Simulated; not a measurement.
## TaRu: enthalpy against pressure

TaRu, P4/mmm, a = 3.043 Å, c = 3.394 Å. The structure is a COD entry; whether it is the stable form wasn't checked. The program: r2SCAN, PAW, 500 eV, Γ-centred 14×14×12 mesh on 2 atoms, Gaussian smearing 0.10 eV; no spin polarisation. Cell and atoms are relaxed at each pressure, and no other structure is tried, so the rows at high pressure may lie past a change of phase. y is the enthalpy over the state at zero pressure; there V0 = 15.716 Å³/atom. The pressures are the targets, met within 0.01 GPa.

```tsv
P (GPa)	y (eV/atom)
-2.0	-0.1969
0.0	0.0000
2.0	0.1954
5.0	0.4860
10.0	0.9637
20.0	?
40.0	3.6883
```

Task: Fit y = c1 P + c2 P² + c3 P³ to the other rows, say what c1 and c2 mean, and predict the missing value.

Result: Least squares on the rows shown. y = 0.098074 P − 0.00017839 P² + 7.9318×10⁻⁷ P³. Since dH/dP = V, c1 is V0: 0.098074 eV/GPa × 160.2 = 15.711 Å³ against 15.716; c2 = −V0/(2B0) gives B0 = 275 GPa, where a Birch–Murnaghan fit to the volumes of the same runs (not shown) gives 270 GPa. At P = 20.0 the fit asked for gives 1.8965 eV/atom. The run gave 1.8969 eV/atom, so the fit is 0.0004 eV/atom too low, a small miss on the scale of the series.

Spin–orbit coupling is left out, which can shift energies with elements as heavy as these.

Time and hardware: 7 of the runs behind this (inputs of 2 atoms) took 2.1 to 3.7 min of wall time each (median 2.5 min), on one thread of Arm Neoverse N1 or Intel Xeon at 2.5 GHz (Skylake/Cascade Lake). Among them: r2SCAN cell relaxation, 2.9 min. The hosts were shared with other jobs. The program was a development build.
